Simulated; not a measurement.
**ThS: a sweep of the sphere radii**

Aim: hold ThS and all else fixed and vary the sphere radii, to see how far energy and properties move.

Program: an electronic-structure code. Level of theory: DFT, LDA, all-electron LAPW, scalar-relativistic. These are calculated values, not measurements.

1 further run of the same task is left out (it didn't finish).

### Step 1. The structure to begin with

The structure is cubic, space group Fm-3m (No. 225). Conventional cell: a = 5.723 Å, b = 5.723 Å, c = 5.723 Å, α = 90.00°, β = 90.00°, γ = 90.00°. Th (site symmetry m-3m) has 6 S at 2.86 Å as nearest neighbours. S (site symmetry m-3m) is surrounded by 6 Th at 2.86 Å.

Structure file:

```
CELL_PARAMETERS angstrom
0.00000 2.86133 2.86133
2.86133 0.00000 2.86133
2.86133 2.86133 0.00000
ATOMIC_POSITIONS crystal
Th 0.50000 0.50000 0.50000
S 0.00000 0.00000 0.00000
```

The cell is one relaxed in the Materials Project, used as it stands.

Atoms are numbered in the order of the input: Th1, S2.

### Step 2. With all sphere radii typed as 0.858 Å

Contents of input.yaml:

```yaml
crystal:
  lattice:
    - [0.0, 2.8613279742, 2.8613279742]
    - [2.8613279742, 0.0, 2.8613279742]
    - [2.8613279742, 2.8613279742, 0.0]
  atoms:
    - { symbol: Th, position: [0.5, 0.5, 0.5] }
    - { symbol: S, position: [0.0, 0.0, 0.0] }
kpoints:
  mp_grid: { grid: [10, 10, 10] }
scf:
  occupations: { method: fermi_dirac, width: 0.05 }
hamiltonian:
  xc: lda
  pseudopotentials:
    kind: all_electron
    lapw: { basis_error: 0.00025, muffin_tin_radii: { S: 0.858, Th: 0.858 } }
output:
  forces: true
  stress: true
  eigenvalues: true
```

What it wrote, shortened:

```text
LAPW: plane waves up to 15.776 Å⁻¹, error target 2.5e-4 eV per atom; small_component_spin mean_spin; S in spheres of 0.858 Å, 14 of its electrons in bands, Dirac shells []; Th in spheres of 0.858 Å, 62 of its electrons in bands, Dirac shells []
[...]
Pseudopotentials: kind: all_electron
Pseudopotential: Th, LAPW, valence charge 62, Koelling and Harmon's equation, gaussian nucleus
Pseudopotential: S, LAPW, valence charge 14, Koelling and Harmon's equation, gaussian nucleus
Functional definition: SPW92
[...]
Crystal: 2 atoms, lattice volume = 46.853 Å³
Basis set: ecut = 948.1939298883315 eV, 3119 PW (Γ), exchange–correlation at level 2
Bands: 46, of which v1, the nominal top of the filled ones, is band 38 counted from 1 (37 counted from 0)
Symmetry: 48 space group operations
Space group: Fm-3m (ITA 225), of the structure as read, at distance tolerance 3.6e-5 Å
k-points: 47 of 1000
[...]
SCF iter   1: F=—  HF=-729776.055610 eV  |F-HF|=—  |Δ(HF+E_count)|=         —  Δρ=2.41e-2  dr2=3.48e-1  ethr=4.57e-4  ⟨swp⟩=2.6  Hψ=13712  notcnv=0
[...]
the basis was enlarged: its passes take 636.3 KiB over the memory plan, 1 of 1 planned eigensolver slots
[...]
SCF iter   8: F=-729775.929885 eV  HF=-729775.929885 eV  |F-HF|=4.98e-8  |Δ(HF+E_count)|=   7.78e-8  Δρ=1.11e-5  dr2=5.59e-8  ethr=1.38e-9  ⟨swp⟩=2.8  Hψ=5856  notcnv=0
[...]
SCF converged after 8 iterations
Free energy (F): -729775.929885 eV
[...]
E sigma→0 (E₀):  -729775.924962 eV
Entropy (-TS):   -0.009845 eV (-4.923 meV/atom)
Fermi energy:    18.646202 eV
[...]
--- Forces (eV/Å), atoms counted from 1 ---
  atom   1  Th    -0.00000000    -0.00000000     0.00000000
  atom   2  S      0.00000000     0.00000000     0.00000000
[...]
--- Stress (GPa, compression-positive) ---
       -6.108796      -0.000000       0.000000
       -0.000000      -6.108796      -0.000000
        0.000000      -0.000000      -6.108796
  P = ⅓ Tr σ = -6.1088 GPa (-61.088 kbar)
--- Band table (eV; the first three rows and the last of 47) ---
[...]
```

Wall time 4 min (1 thread, shared host).

Read from it: pressure -6.11 GPa; no gap.

### Step 3. With all sphere radii typed as 1.03 Å

input.yaml, as its differences from that of step 2:

```diff
@@ -16,3 +16,3 @@
     kind: all_electron
-    lapw: { basis_error: 0.00025, muffin_tin_radii: { S: 0.858, Th: 0.858 } }
+    lapw: { basis_error: 0.00025, muffin_tin_radii: { S: 1.03, Th: 1.03 } }
 output:
```

What it wrote, shortened:

```text
LAPW: plane waves up to 12.849 Å⁻¹, error target 2.5e-4 eV per atom; small_component_spin mean_spin; S in spheres of 1.030 Å, 14 of its electrons in bands, Dirac shells []; Th in spheres of 1.030 Å, 60 of its electrons in bands, Dirac shells []
[...]
[... 1 set-up line as earlier in the session ...]
Pseudopotential: Th, LAPW, valence charge 60, Koelling and Harmon's equation, gaussian nucleus
[... 2 set-up lines as earlier in the session ...]
[...]
Crystal: 2 atoms, lattice volume = 46.853 Å³
Basis set: ecut = 628.9997458892578 eV, 1687 PW (Γ), exchange–correlation at level 2
Bands: 45, of which v1, the nominal top of the filled ones, is band 37 counted from 1 (36 counted from 0)
[... 2 set-up lines as earlier in the session ...]
k-points: 47 of 1000
[...]
SCF iter   1: F=—  HF=-729776.055628 eV  |F-HF|=—  |Δ(HF+E_count)|=         —  Δρ=2.29e-2  dr2=3.28e-1  ethr=4.44e-4  ⟨swp⟩=2.2  Hψ=13247  notcnv=0
[...]
the basis was enlarged: its passes take 118.3 KiB over the memory plan, 1 of 1 planned eigensolver slots
[...]
SCF iter   9: F=-729775.929887 eV  HF=-729775.929887 eV  |F-HF|=1.13e-8  |Δ(HF+E_count)|=   2.34e-8  Δρ=5.01e-6  dr2=1.05e-8  ethr=1.73e-10  ⟨swp⟩=3.0  Hψ=5904  notcnv=0
[...]
SCF converged after 9 iterations
Free energy (F): -729775.929887 eV
[...]
E sigma→0 (E₀):  -729775.924965 eV
Entropy (-TS):   -0.009844 eV (-4.922 meV/atom)
Fermi energy:    18.646269 eV
[...]
--- Forces (eV/Å), atoms counted from 1 ---
  atom   1  Th     0.00000000    -0.00000000     0.00000000
  atom   2  S     -0.00000000     0.00000000     0.00000000
[...]
--- Stress (GPa, compression-positive) ---
       -6.108506       0.000000       0.000000
        0.000000      -6.108506       0.000000
        0.000000       0.000000      -6.108506
  P = ⅓ Tr σ = -6.1085 GPa (-61.085 kbar)
--- Band table (eV; the first three rows and the last of 47) ---
[...]
```

It took 2.2 min on 1 thread, shared host.

Read from it: pressure -6.11 GPa; no gap.

### Step 4. With all sphere radii typed as 1.202 Å

input.yaml, as its differences from that of step 3:

```diff
@@ -16,3 +16,3 @@
     kind: all_electron
-    lapw: { basis_error: 0.00025, muffin_tin_radii: { S: 1.03, Th: 1.03 } }
+    lapw: { basis_error: 0.00025, muffin_tin_radii: { S: 1.202, Th: 1.202 } }
 output:
```

What it wrote, shortened:

```text
LAPW: plane waves up to 10.634 Å⁻¹, error target 2.5e-4 eV per atom; small_component_spin mean_spin; S in spheres of 1.202 Å, 14 of its electrons in bands, Dirac shells []; Th in spheres of 1.202 Å, 54 of its electrons in bands, Dirac shells []
[...]
[... 1 set-up line as earlier in the session ...]
Pseudopotential: Th, LAPW, valence charge 54, Koelling and Harmon's equation, gaussian nucleus
[... 2 set-up lines as earlier in the session ...]
[...]
Crystal: 2 atoms, lattice volume = 46.853 Å³
Basis set: ecut = 430.8345610655932 eV, 941 PW (Γ), exchange–correlation at level 2
Bands: 41, of which v1, the nominal top of the filled ones, is band 34 counted from 1 (33 counted from 0)
[... 2 set-up lines as earlier in the session ...]
k-points: 47 of 1000
[...]
SCF iter   1: F=—  HF=-729776.055630 eV  |F-HF|=—  |Δ(HF+E_count)|=         —  Δρ=2.08e-2  dr2=2.87e-1  ethr=4.23e-4  ⟨swp⟩=2.1  Hψ=11965  notcnv=0
[...]
the basis was enlarged: its passes take 123.0 KiB over the memory plan, 1 of 1 planned eigensolver slots
[...]
SCF iter   9: F=-729775.929892 eV  HF=-729775.929892 eV  |F-HF|=8.46e-8  |Δ(HF+E_count)|=   1.00e-8  Δρ=9.99e-6  dr2=8.24e-8  ethr=3.49e-10  ⟨swp⟩=3.0  Hψ=5949  notcnv=0
[...]
SCF converged after 9 iterations
Free energy (F): -729775.929892 eV
[...]
E sigma→0 (E₀):  -729775.924970 eV
Entropy (-TS):   -0.009845 eV (-4.922 meV/atom)
Fermi energy:    18.646217 eV
[...]
--- Forces (eV/Å), atoms counted from 1 ---
  atom   1  Th     0.00000000    -0.00000000    -0.00000000
  atom   2  S     -0.00000000    -0.00000000    -0.00000000
[...]
--- Stress (GPa, compression-positive) ---
       -6.108011       0.000000       0.000000
        0.000000      -6.108011      -0.000000
        0.000000      -0.000000      -6.108011
  P = ⅓ Tr σ = -6.1080 GPa (-61.080 kbar)
--- Band table (eV; the first three rows and the last of 47) ---
[...]
```

Wall time 62 s (1 thread, shared host).

Result: pressure -6.11 GPa; no gap.

### Step 5. The sweep in one table

| sphere radius (Å) | energy from the first row (meV/atom) | pressure (GPa) | SCF cycles, all passes | time |
| --- | --- | --- | --- | --- |
| all sphere radii typed as 0.858 Å | 0.00 | -6.11 | 8 | 4 min |
| all sphere radii typed as 1.03 Å | 0.00 | -6.11 | 9 | 2.2 min |
| all sphere radii typed as 1.202 Å | 0.00 | -6.11 | 9 | 62 s |

Energies are those extrapolated to zero smearing.

### Step 6. Results

| quantity | value |
| --- | --- |
| largest change of energy from «all sphere radii typed as 0.858 Å» (zero smearing) | 0.0 meV/atom (all sphere radii typed as 1.202 Å) |
| pressure, in all runs (LAPW) | -6.11 GPa |

**Reading.** Across the runs the energy spans 0.0 meV/atom. A complete basis would give the same answer for any radius, so the spread shows part of the basis error. The pressure spans under 0.01 GPa (LAPW). Spin-orbit coupling is left out, though the cell holds Th; in elements this heavy it can shift bands and gaps by tenths of an eV.
